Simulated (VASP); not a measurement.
# NaHF2 (P1) in VASP: single point with LDA

Aim: the single point of NaHF2 with LDA.

Everything below comes from runs of VASP 6.6.1. Logs are shortened: lines on timing, memory, paths and dates and some standing lists are left out, and cuts for length are marked.

### 1 The cell of the first run

The typed cell holds 4 atoms: a = 4.917 Å, b = 4.917 Å, c = 4.917 Å, α = 39.79°, β = 39.79°, γ = 39.79°.

### 2 Single point, LDA (all H atoms moved 0.3 Å in one direction)

Input file INCAR:

```
ALGO = Fast ; EDIFF = 1E-7
ENCUT = 520 ; ISIF = 2
ISMEAR = 0 ; LASPH = True
LCHARG = True ; LELF = True
LREAL = False ; LVHAR = True
LWAVE = False ; NBANDS = 19
NELM = 100 ; PREC = Accurate
SIGMA = 0.05
```

Input file KPOINTS:

```
k-points
0
Gamma
  9 9 9
```

Input file POSCAR:

```
NaHF2
1.0
    1.6730458035      0.9659334450      4.5215772317
   -1.6730458035      0.9659334450      4.5215772317
    0.0000000000     -1.9318668900      4.5215772317
Na H F
1 1 2
Direct
   -0.0101235008     -0.0102042363      0.0261704298
    0.5303705025      0.5306127090      0.4214887105
    0.4060773765      0.4059966410      0.4423713071
    0.5736756219      0.5735948864      0.6099695525
```

Potentials or basis: VASP PAW LDA potentials, release 64 (Na_pv, H, F).

Command:

```
$ cat potpaw_LDA.64/Na_pv/POTCAR potpaw_LDA.64/H/POTCAR potpaw_LDA.64/F/POTCAR > POTCAR
$ mpirun -np 1 vasp_std > vasp.out
```

OUTCAR:

```text
EDIFF = 1E-7
   ENCUT = 520
   ISIF = 2
   ISMEAR = 0
   LASPH = True
   LREAL = False
   NELM = 100
   PREC = Accurate

 ion  position               nearest neighbor table
   1  0.990  0.990  0.026-   4 2.24   3 2.24   4 2.24   4 2.24   3 2.24   3 2.24
   2  0.530  0.531  0.421-   3 1.07   4 1.27
   3  0.406  0.406  0.442-   2 1.07   1 2.24   1 2.24   1 2.24
   4  0.574  0.574  0.610-   2 1.27   1 2.24   1 2.24   1 2.24

  LATTYP: Found a trigonal (rhomboedric) cell.
 ALAT       =     4.9169879340
 COS(alpha) =     0.7684486207

  Lattice vectors:

 A1 = (   1.6730458035,   0.9659334450,   4.5215772317)
 A2 = (  -1.6730458035,   0.9659334450,   4.5215772317)
 A3 = (   0.0000000000,  -1.9318668900,   4.5215772317)

Analysis of symmetry for initial positions (statically):
=====================================================================
 Subroutine PRICEL returns:
 Original cell was already a primitive cell.

 Routine SETGRP: Setting up the symmetry group for a
 trigonal (rhombohedral) supercell.

 Subroutine GETGRP returns: Found  1 space group operations
 (whereof  1 operations were pure point group operations)
 out of a pool of 12 trial point group operations.

The static configuration has the point symmetry C_1 .

Analysis of symmetry for dynamics (positions and initial velocities):
=====================================================================
 Subroutine PRICEL returns:
 Original cell was already a primitive cell.

 Routine SETGRP: Setting up the symmetry group for a
 trigonal (rhombohedral) supercell.

 Subroutine GETGRP returns: Found  1 space group operations
 (whereof  1 operations were pure point group operations)
 out of a pool of 12 trial point group operations.

The dynamic configuration has the point symmetry C_1 .

 Subroutine INISYM returns: Found  1 space group operations
 (whereof  1 operations are pure point group operations),
 and found     1 'primitive' translations

----------------------------------------------------------------------------------------

                                     Primitive cell

  volume of cell :      43.8426

  direct lattice vectors                    reciprocal lattice vectors
     1.673045803  0.965933445  4.521577232     0.298856133  0.172544669  0.073720588
    -1.673045803  0.965933445  4.521577232    -0.298856133  0.172544669  0.073720588
     0.000000000 -1.931866890  4.521577232     0.000000000 -0.345089338  0.073720588
[... 85 lines left out ...]
   LASPH  =      T    aspherical Exc in radial PAW
   ENCUT  =  520.0 eV  38.22 Ry    6.18 a.u.   9.14  9.14  9.14*2*pi/ulx,y,z
   NELM   =    100;   NELMIN=  2; NELMDL= -5     # of ELM steps
   EDIFF  = 0.1E-06   stopping-criterion for ELM
   LREAL  =      F    real-space projection
   EDIFFG = 0.1E-05   stopping-criterion for IOM
   NSW    =      0    number of steps for IOM
   IBRION =     -1    ionic relax: 0-MD 1-quasi-New 2-CG
   NFREE  =      0    steps in history (QN), initial steepest desc. (CG)
   ISIF   =      2    stress and relaxation
   ISYM   =      2    0-nonsym 1-usesym 2-fastsym
   POTIM  = 0.5000    time-step for ionic-motion
   TEBEG  =    0.0;   TEEND  =   0.0 temperature during run
   PSTRESS=    0.0 pullay stress
   NELECT =      22.0000    total number of electrons
   NUPDOWN=      -1.0000    fix difference up-down
   EMIN   =  10.00;   EMAX   =-10.00  energy-range for DOS
   EFERMI =   0.00;   METHOD = LEGACY
   ISMEAR =     0;   SIGMA  =   0.05  broadening in eV -4-tet -1-fermi 0-gaus
   EFERMI_NEDOS =   21; number of points for ismear=-14 and -15
   IALGO  =     68    algorithm
   IMIX   =      4    mixing-type and parameters
     AMIX     =   0.40;   BMIX     =  1.00
     AMIX_MAG =   1.60;   BMIX_MAG =  1.00
  volume/ion in A,a.u.               =      10.96        73.97
  Fermi-wavevector in a.u.,A,eV,Ry     =   1.300919  2.458381 23.026373  1.692391
  Thomas-Fermi vector in A             =   2.432087
   LORBIT       =      0    0 simple, 1 ext, 2 COOP (PROOUT), +10 PAW based schemes
   GGA     = CA    functional components
   LHFCALC =     F    Hartree Fock is set to
   AEXX    =    0.0000 exact exchange contribution
   IVDW    =     0    specifies the selected vdW correction
   LEPSILON=     F    determine dielectric tensor
   LRPA    =     F    only Hartree local field effects (RPA)
 non-spin polarized calculation
 RMM-DIIS sequential band-by-band and
 Gauss-broadening in eV      SIGMA  =   0.05
  energy-cutoff  :      520.00
  volume of cell :       43.84
 maximum number of plane-waves:      1199
 NGX is ok and might be reduce to    40
   NGX = 19   NGY = 19   NGZ = 19

 number of electron      22.0000003 magnetization

 Free energy of the ion-electron system (eV)
  ---------------------------------------------------
  ext. energy  EPLUGINS =         0.00000000
  ---------------------------------------------------
  free energy    TOTEN  =       -18.54152879 eV

  energy without entropy =      -18.54152879  energy(sigma->0) =      -18.54152879

 E-fermi :  -3.3150     XC(G=0):  -9.2597

 val. band max:       -3.5445604892   @ k =   0.0000   0.0000   0.0000
 cond. band min:       2.8012766796   @ k =   0.0000   0.0000   0.0000
 fundamental gap:      6.3458371688
 Fermi energy:        -3.3150157051

 k-point     1 :       0.0000    0.0000    0.0000
  band No.  band energies     occupation
      1     -24.4859      2.00000
      2     -22.7179      2.00000
      3     -21.8958      2.00000
      4     -21.8958      2.00000
      5     -21.5033      2.00000
      6      -9.0210      2.00000
[... 505 lines left out ...]
      6      -8.7273      2.00000
[... 11 lines left out ...]
     18      16.1455      0.00000
     19      16.4668      0.00000

 [... further k-points ...]
[... 5 lines left out ...]
  --------------------------------------------------------------------------------------
  -------------------------------------------------------------------------------------
  Total       -0.0446579     -0.4808012      0.0439549      0.0007795      0.2134431     -0.0001744
  in kB       -1.6319725    -17.5703281      1.6062815      0.0284842      7.8000339     -0.0063720
  external PRESSURE =      -5.8653397 kB  Pullay stress =       0.0000000 kB

 VOLUME and BASIS-vectors are now :
 -----------------------------------------------------------------------------
  energy-cutoff  :      520.00
  volume of cell :       43.84
      direct lattice vectors                 reciprocal lattice vectors
     1.673045803  0.965933445  4.521577232     0.298856133  0.172544669  0.073720588
    -1.673045803  0.965933445  4.521577232    -0.298856133  0.172544669  0.073720588
     0.000000000 -1.931866890  4.521577232     0.000000000 -0.345089338  0.073720588

 POSITION                                       TOTAL-FORCE (eV/Angst)
 -----------------------------------------------------------------------------------
      0.00014      1.86167      9.06957        -0.000111      0.045355     -0.294767
     -0.00041      0.21058      6.70311         0.002385     -1.230068      0.944092
      0.00014     -0.07019      5.67207        -0.001051      0.561011     -0.368591
      0.00014     -0.07019      7.94550        -0.001222      0.623701     -0.280734
 -----------------------------------------------------------------------------------
    total drift:                               -0.000001     -0.000046      0.000370

  FREE ENERGIE OF THE ION-ELECTRON SYSTEM (eV)
  ---------------------------------------------------
  free  energy   TOTEN  =       -18.5415287932 eV

  energy  without entropy=      -18.5415287932  energy(sigma->0) =      -18.54152879
```

stdout:

```text
POSCAR found type information on POSCAR NaH F
 POSCAR found :  3 types and       4 ions
 scaLAPACK will be used
 LDA part: xc-table for (Slater(with rela. corr.)+CA(PZ))
 , standard interpolation
 POSCAR, INCAR and KPOINTS ok, starting setup
 FFT: planning ... GRIDC
 FFT: planning ... GRID_SOFT
 FFT: planning ... GRID
 WAVECAR not read
 entering main loop
WARNING in EDDRMM: call to ZHEGV failed, returncode =   6  3     16
WARNING in EDDRMM: call to ZHEGV failed, returncode =   8  4     16
 num prob WARNING in EDDRMM: call to ZHEGV failed, returncode =   8  4     17
WARNING in EDDRMM: call to ZHEGV failed, returncode =   8  4     16
 num prob  num prob  num prob  num prob WARNING in EDDRMM: call to ZHEGV failed, returncode =   6  3     16
 num prob RMM:  17    -0.185415287932E+02   -0.17790E-08   -0.97730E-08 12423   0.296E-03
```

It took 11 min on 1 thread of Intel Xeon Platinum 8259CL at 2.50GHz (Skylake/Cascade Lake), shared host; peak memory 0.39 GiB.

What came out:

```
Free energy            : -18.5415 eV
Pressure               : -0.6 GPa
Largest force          : 1.551 eV/Å
Band gap on the k mesh : 6.35 eV, direct
```

Forces on the atoms (eV/Å):
```
Na   0.000  0.045 -0.295
H    0.002 -1.230  0.944
F   -0.001  0.561 -0.369
F   -0.001  0.624 -0.281
```

Caveat: an odd mesh through Γ misses points on the zone boundary, where band edges often lie; forces of over 1 eV/Å show positions far from the minimum, so gaps and moduli don't describe the material at rest.
